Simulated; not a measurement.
# MoIr: zone-centre modes

All numbers below come from an electronic-structure code, DFT PBE, scalar-relativistic, plane waves, PAW. Cutoff 420 eV, 10×16×10 k-points (Γ-centred), Fermi-Dirac smearing of 0.15 eV. No spin polarisation. Phonons by linear response, acoustic sum rule imposed.

The cell, relaxed at this level:
```yaml
crystal:
  lattice:
    - [4.45445, 0.00000, 0.00000]
    - [0.00000, 2.77385, 0.00000]
    - [0.00000, 0.00000, 4.84946]
  atoms:
    - { symbol: Mo, position: [0.25000, 0.00000, 0.17054] }
    - { symbol: Mo, position: [0.75000, 0.00000, 0.82946] }
    - { symbol: Ir, position: [0.25000, 0.50000, 0.67497] }
    - { symbol: Ir, position: [0.75000, 0.50000, 0.32503] }
```

It was relaxed at this level from a cell as deposited in COD. In a metal, frequencies depend on the k mesh and the smearing, soft modes most. Spin–orbit coupling is left out, which matters for heavy elements.

Optical modes at Γ:
```tsv
frequency (cm⁻¹)	degeneracy
107	1
110	1
143	1
151	1
169	1
178	1
184	1
196	1
215	1
```

All 9 optical modes at Γ are real: no displacement of atoms at fixed cell lowers the energy to second order. Strains and modes at other wave vectors aren't tested by this run.

Time and hardware: the PBE phonon run behind this took 30 min of wall time on one thread of Intel Xeon at 2.5 GHz (Skylake/Cascade Lake), with a peak memory of 1.8 GiB. Command: `dft run input.yaml --threads 1 --pin off --max-ram 2560MiB --backend cpu --events-out ev --progress --plain --runs-dir out`. The host was shared, so the time is rough. The program was a development build.
